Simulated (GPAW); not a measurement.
# DyS (Fm-3m) in GPAW: equation of state

How stiff is DyS in PBE, and what volume does it want? The cell is scaled to several volumes.

Program: GPAW 26.7.0. These are calculated values, not measurements. Logs are shortened: lines on timing, memory, paths and dates and some standing lists are left out, and cuts for length are marked. The log counts tension as positive stress, the text compression.

## Step 1: The crystal as given

It takes space group Fm-3m (No. 225, cubic). The conventional cell has a = 5.503 Å, b = 5.503 Å, c = 5.503 Å, α = 90.00°, β = 90.00°, γ = 90.00°. Dy (site symmetry m-3m) is surrounded by 6 S at 2.75 Å. Around S (site symmetry m-3m) lie 6 Dy at 2.75 Å.

The cell comes from a database or a generator and needn't be the stable form of this composition.

## Step 2: Equation of state, PBE, collinear spin, ferromagnetic start

The input, run.py:

```python
from ase import Atoms
from ase.eos import EquationOfState
from ase.io import Trajectory
from ase.units import GPa
from gpaw import GPAW, PW

atoms = Atoms(['Dy', 'S'],
              cell=[[0.0, 2.7516616278, 2.7516616278],
                    [2.7516616278, 0.0, 2.7516616278],
                    [2.7516616278, 2.7516616278, 0.0]],
              scaled_positions=[[0.0, 0.0, 0.0],
                                [0.5, 0.5, 0.5]],
              pbc=True)
atoms.set_initial_magnetic_moments([5.0, 0.0])

traj = Trajectory('eos.traj', 'w')
volumes, energies = [], []
for x in [0.94, 0.96, 0.98, 1.0, 1.02, 1.04, 1.06]:
    a = atoms.copy()
    a.set_cell(atoms.cell * x**(1 / 3), scale_atoms=True)
    calc = GPAW(mode=PW(800),
                xc='PBE',
                kpts={'size': (8, 8, 8), 'gamma': True},
                occupations={'name': 'fermi-dirac', 'width': 0.05},
                nbands=27,
                convergence={'density': 1e-05, 'energy': 1e-05},
                maxiter=150,
                txt=f'eos-{x:.2f}.txt')
    a.calc = calc
    energies.append(a.get_potential_energy(force_consistent=True))
    volumes.append(a.get_volume())
    p = -a.get_stress()[:3].mean() / GPa
    calc.write(f'eos-{x:.2f}.gpw')
    traj.write(a)
    print(f'{x:.2f} {volumes[-1]:10.4f} A^3 {energies[-1]:14.6f} eV {p:9.3f} GPa', flush=True)

v0, e0, B = EquationOfState(volumes, energies, eos='birchmurnaghan').fit()
print(f'V0 = {v0:.4f} A^3, E0 = {e0:.6f} eV, B0 = {B / GPa:.2f} GPa')
```

Potentials or basis: GPAW PAW data sets (gpaw-data 1.2.1), pw.

Run with:

```sh
$ OMP_NUM_THREADS=1 python run.py
```

The program printed:

```text
__  _  _
 | _ |_)|_||  |
 |__||  | ||/\| - 26.7.0

Input parameters:
  mode=PW(ecut=800.0),
  convergence={'density': 1e-05, 'energy': 1e-05},
  kpts=MonkhorstPack(size=(8, 8, 8), gamma=True),
  maxiter=150,
  nbands=27,
  occupations=Occupations(name='fermi-dirac', width=0.05),
  xc=XC(name='PBE')

Diagonalizing LCAO Hamiltonian
Converting LCAO to pw mode

               S

       Dy

Atoms  # Å, Bohr magnetons
|   | symbol |        x |        y |        z |    initial magnetic moments |
|---|--------|----------|----------|----------|-----------------------------|
| 0 |     Dy | 0.000000 | 0.000000 | 0.000000 | ( 0.0000,  0.0000,  5.0000) |
| 1 |      S | 2.695490 | 2.695490 | 2.695490 | ( 0.0000,  0.0000,  0.0000) |

Unit cell  # Å
| periodic |        x |        y |        z |  lengths |    angles |
|----------|----------|----------|----------|----------|-----------|
|      yes | 0.000000 | 2.695490 | 2.695490 | 3.811998 | 60.000000 |
|      yes | 2.695490 | 0.000000 | 2.695490 | 3.811998 | 60.000000 |
|      yes | 2.695490 | 2.695490 | 0.000000 | 3.811998 | 60.000000 |

Number of symmetries: 48
Symmetry operations  # r_c * U_cc + t_c -> r_c
|    | kind |            matrix            |
|----|------|------------------------------|
|  0 |  σ   |  1, 0, 0,  1, 0,-1,  1,-1, 0 |
|  1 |  C2  |  1, 0, 0,  1,-1, 0,  1, 0,-1 |
|  2 |  E   |  1, 0, 0,  0, 1, 0,  0, 0, 1 |
|  3 |  σ   |  1, 0, 0,  0, 0, 1,  0, 1, 0 |
|  4 |  C4  |  1, 0,-1,  1, 0, 0,  1,-1, 0 |
|  5 |  S6  |  1, 0,-1,  1,-1, 0,  1, 0, 0 |
|  6 |  σ   |  1, 0,-1,  0, 1,-1,  0, 0,-1 |
|  7 |  C3  |  1, 0,-1,  0, 0,-1,  0, 1,-1 |
|  8 |  S6  |  1,-1, 0,  1, 0, 0,  1, 0,-1 |
|  9 |  C4  |  1,-1, 0,  1, 0,-1,  1, 0, 0 |
| 10 |  C3  |  1,-1, 0,  0,-1, 1,  0,-1, 0 |
| 11 |  σ   |  1,-1, 0,  0,-1, 0,  0,-1, 1 |
| 12 |  σ   |  0, 1, 0,  1, 0, 0,  0, 0, 1 |
| 13 |  C4  |  0, 1, 0,  0, 1,-1, -1, 1, 0 |
| 14 |  C3  |  0, 1, 0,  0, 0, 1,  1, 0, 0 |
| 15 |  S6  |  0, 1, 0, -1, 1, 0,  0, 1,-1 |
| 16 |  C2  |  0, 1,-1,  1, 0,-1,  0, 0,-1 |
| 17 |  σ   |  0, 1,-1,  0, 1, 0, -1, 1, 0 |
| 18 |  S4  |  0, 1,-1,  0, 0,-1,  1, 0,-1 |
| 19 |  C4  |  0, 1,-1, -1, 1, 0,  0, 1, 0 |
| 20 |  C3  |  0, 0, 1,  1, 0, 0,  0, 1, 0 |
| 21 |  σ   |  0, 0, 1,  0, 1, 0,  1, 0, 0 |
| 22 |  S6  |  0, 0, 1,  0,-1, 1, -1, 0, 1 |
| 23 |  C4  |  0, 0, 1, -1, 0, 1,  0,-1, 1 |
| 24 |  S4  |  0, 0,-1,  1, 0,-1,  0, 1,-1 |
| 25 |  C3  |  0, 0,-1,  0, 1,-1,  1, 0,-1 |
| 26 |  C2  |  0, 0,-1,  0,-1, 0, -1, 0, 0 |
| 27 |  S6  |  0, 0,-1, -1, 0, 0,  0,-1, 0 |
| 28 |  S4  |  0,-1, 1,  1,-1, 0,  0,-1, 0 |
| 29 |  C4  |  0,-1, 1,  0, 0, 1, -1, 0, 1 |
| 30 |  C2  |  0,-1, 1,  0,-1, 0,  1,-1, 0 |
| 31 |  σ   |  0,-1, 1, -1, 0, 1,  0, 0, 1 |
| 32 |  C3  |  0,-1, 0,  1,-1, 0,  0,-1, 1 |
| 33 |  S6  |  0,-1, 0,  0, 0,-1, -1, 0, 0 |
| 34 |  S4  |  0,-1, 0,  0,-1, 1,  1,-1, 0 |
| 35 |  C2  |  0,-1, 0, -1, 0, 0,  0, 0,-1 |
| 36 |  C2  | -1, 1, 0,  0, 1, 0,  0, 1,-1 |
| 37 |  S6  | -1, 1, 0,  0, 1,-1,  0, 1, 0 |
| 38 |  S4  | -1, 1, 0, -1, 0, 1, -1, 0, 0 |
| 39 |  C3  | -1, 1, 0, -1, 0, 0, -1, 0, 1 |
| 40 |  S6  | -1, 0, 1,  0, 0, 1,  0,-1, 1 |
| 41 |  C2  | -1, 0, 1,  0,-1, 1,  0, 0, 1 |
| 42 |  C3  | -1, 0, 1, -1, 1, 0, -1, 0, 0 |
| 43 |  S4  | -1, 0, 1, -1, 0, 0, -1, 1, 0 |
| 44 |  C2  | -1, 0, 0,  0, 0,-1,  0,-1, 0 |
| 45 |  i   | -1, 0, 0,  0,-1, 0,  0, 0,-1 |
| 46 |  σ   | -1, 0, 0, -1, 1, 0, -1, 0, 1 |
| 47 |  C2  | -1, 0, 0, -1, 0, 1, -1, 1, 0 |

BZ-sampling:
  Number of BZ points: 512
  Number of IBZ points: 29

  Monkhorst-Pack size: [8, 8, 8]
  Monkhorst-Pack shift: [0.0625, 0.0625, 0.0625]

K-points  # in reciprocal-cell coordinates
|     |                                coordinates |     weight |
|-----|--------------------------------------------|------------|
|   0 | (  0.00000000,   0.00000000,   0.00000000) | 0.00195312 |
|   1 | (  0.12500000,   0.12500000,   0.00000000) | 0.01171875 |
|   2 | (  0.12500000,   0.12500000,   0.12500000) | 0.01562500 |
|   3 | (  0.25000000,   0.12500000,   0.12500000) | 0.02343750 |
|   4 | (  0.25000000,   0.25000000,   0.00000000) | 0.01171875 |
|   5 | (  0.25000000,   0.25000000,   0.12500000) | 0.04687500 |
|   6 | (  0.25000000,   0.25000000,   0.25000000) | 0.01562500 |
|   7 | (  0.37500000,   0.25000000,  -0.37500000) | 0.04687500 |
|   8 | (  0.37500000,   0.25000000,   0.12500000) | 0.04687500 |
|   9 | (  0.37500000,   0.25000000,   0.25000000) | 0.04687500 |
| ... |                                            |            |
|  28 | (  0.50000000,   0.50000000,   0.50000000) | 0.00781250 |

Plane wave coefficients: 2044
Cutoff: 800.0 eV

Spin-components: 2 (collinear spins)
Bands:           27
Projectors:      13
Spin-degeneracy: 1
Datatype:        complex128

Density:
  Valence electrons: 26.0
  Components: 2
  Grid points: [25 25 25]
  Charge: 0.0  # |e|

Potential:
  Grid points: [25 25 25]

species:
  Dy:
    name:    Dysprosium
    Z:       66.0
    valence: 20
    core:    46
    charge:  0.0  # [|e|]
    compensation charges:
      type: gauss
      rc: 0.35  # [Å]
      lmax: 2
    cutoffs:
      filter: 1.16  # [Å]
      core: 1.78  # [Å]
    projectors
    | kind |    occ | energy [eV] | rcut [Å] |
    |------|--------|-------------|----------|
    |   5s |  2.000 |     -48.920 |    1.164 |
    |   6s |  2.000 |      -3.747 |    1.164 |
    |   5p |  6.000 |     -25.351 |    1.164 |
    |   6p |  0.000 |      -1.160 |    1.164 |
    |   5d |  0.000 |      -1.171 |    1.164 |
    |   4f | 10.000 |      -3.103 |    1.164 |
    |    d |        |      26.040 |    1.164 |
    |    f |        |      24.108 |    1.164 |

    Using partial waves for Dy as LCAO basis

  S:
    name:    Sulfur
    Z:       16.0
    valence: 6
    core:    10
    charge:  0.0  # [|e|]
    compensation charges:
      type: gauss
      rc: 0.24  # [Å]
      lmax: 2
    cutoffs:
      filter: 1.77  # [Å]
      core: 1.66  # [Å]
    projectors
    | kind |    occ | energy [eV] | rcut [Å] |
    |------|--------|-------------|----------|
    |   3s |  2.000 |     -17.254 |    0.974 |
    |   3p |  4.000 |      -7.008 |    0.979 |
    |    s |        |       9.957 |    0.974 |
    |    p |        |      20.203 |    0.979 |
    |    d |        |       0.000 |    0.900 |

    Using partial waves for S as LCAO basis

Reference energy: -341672.074252  # eV

eigensolver:
  PPCG
  Converge bands: occupied
  niter=2

density mixing:
  MSR1-Mixer
  Pratt-step length: 0.05
  Maximum mixing coefficient: 0.75
  Old densities: 10
  SVD Regularization: 0.005
  Good broyden scale: 1.0
  Trust region scale: 1.0
  Backstep threshold: 4.0
  History deletion threshold: 6.0
  Fourier metric: weight=20.0, sigma=0.015

occupation numbers:
  Fermi-Dirac:
    width: 0.0500  # eV

poisson solver:
  ecut: 6400.0  # eV

xc functional:
  name: PBE with 2 nearest neighbor stencil

convergence criteria:
- Maximum integral of absolute [dens]ity change: 1e-05 electrons / valence electron
- Maximum [total energy] change in last 3 cyles: 1e-05 eV / valence electron
- Maximum integral of absolute [eigenst]ate change: 4e-08 eV^2 / valence electron
maximum number of iterations: 150

SCF iterations
|iter     | |      energy | eigst |  dens |  magmom |
|---------|-|-------------|-------|-------|---------|
|iter:   1| |  -17.049766 | -0.18 |       |  +4.8306|
|iter:   2| |  -14.577267 | -1.58 | -0.71 |  +4.7598|
|iter:   3| |  -13.646861 | -1.64 | -1.01 |  +4.6869|
|iter:   4| |  -13.637489 | -2.06 | -1.23 |  +4.6170|
|iter:   5| |  -13.606431 | -2.65 | -1.27 |  +4.6204|
|iter:   6| |  -13.627527 | -3.51 | -1.46 |  +4.5549|
|iter:   7| |  -13.638829 | -3.19 | -1.71 |  +4.4784|
|iter:   8| |  -13.639423 | -4.37 | -2.25 |  +4.4487|
|iter:   9| |  -13.639924 | -4.58 | -2.43 |  +4.4100|
|iter:  10| |  -13.640067 | -5.79 | -3.13 |  +4.4019|
|iter:  11| |  -13.640027c| -6.14 | -3.30 |  +4.3983|
|iter:  12| |  -13.640068c| -8.15c| -4.17 |  +4.3989|
|iter:  13| |  -13.640037c| -8.63c| -4.53 |  +4.3994|
|iter:  14| |  -13.640048c| -7.85c| -4.60 |  +4.3995|
|iter:  15| |  -13.640047c| -8.58c| -5.19c|  +4.3995|

Converged in 15 steps
Energy contributions relative to reference atoms: (reference = -341672.074252)

Energy contributions:
  Kinetic:         -40.329429
  Coulomb:          36.472248
  Zero:              1.227726
  External:          0.000000
  Xc:              -10.942531
  Entropy:          -0.136122
  Spinorbit:         0.000000
  ----------------------------
  Free energy:     -13.708108
  Extrapolated:    -13.640047

dipole moment: (-28.437303, -28.437303, -28.437303)  # |e|*Ang

Total magnetic moment: (0.000000, 0.000000, 4.399457)

Local magnetic moments
|        x |        y |         z |
|----------|----------|-----------|
| 0.000000 | 0.000000 |  4.505699 |  # Dy   0
| 0.000000 | 0.000000 | -0.003193 |  # S    1

Fermi level: 11.240
Eigenvalues  # (at kpt = [0.000, 0.000, 0.000])
| band index |      eig [eV] | occ [0-1] |      eig [eV] | occ [0-1] |
|------------|---------------|-----------|---------------|-----------|
|          0 |       -35.806 |     1.000 |       -33.841 |     1.000 |
|        ... |               |           |               |           |
|          4 |        -3.686 |     1.000 |        -3.677 |     1.000 |
|          5 |         7.119 |     1.000 |         8.015 |     1.000 |
|          6 |         7.119 |     1.000 |         8.015 |     1.000 |
|          7 |         7.119 |     1.000 |         8.015 |     1.000 |
|          8 |         7.664 |     1.000 |        11.111 |     0.930 |
|          9 |         7.884 |     1.000 |        11.399 |     0.040 |
[... 8 lines left out ...]
|         18 |        12.781 |     0.000 |        13.081 |     0.000 |
|         19 |        12.781 |     0.000 |        13.081 |     0.000 |
|        ... |               |           |               |           |
|         26 |        29.549 |     0.000 |        29.787 |     0.000 |

No gap
No difference between direct/indirect transitions

Stress tensor  # eV/Ang^3
|         x |         y |         z |
|-----------|-----------|-----------|
| -0.061316 | -0.000000 | -0.000000 |
| -0.000000 | -0.061316 |  0.000000 |
| -0.000000 |  0.000000 | -0.061316 |

# Writing to eos-0.94.gpw (mode='')
```

Wall time 11 min (1 thread of Arm Neoverse V2, shared host); peak memory 0.46 GiB.

What came out:

| Property | Result |
| --- | --- |
| Equilibrium volume | 21.80 Å³/atom |
| Bulk modulus | 73 GPa |
| Pressure derivative of the bulk modulus | 4.3 |

Energy against volume, from the lowest point:
| volume (Å³/atom) | energy (meV/atom) |
| --- | --- |
| 19.585 | 62.14 |
| 20.001 | 39.42 |
| 20.418 | 22.34 |
| 20.835 | 10.42 |
| 21.251 | 3.12 |
| 21.668 | 0.00 |
| 22.085 | 0.63 |

Caveat: one-centre terms of the f shell are cut off; the magnetic or orbital state may not be the lowest; spin-orbit coupling is left out, which moves the levels of the heavy elements; without U or exact exchange the f levels are misplaced, which can close gaps and shift moments and volumes.
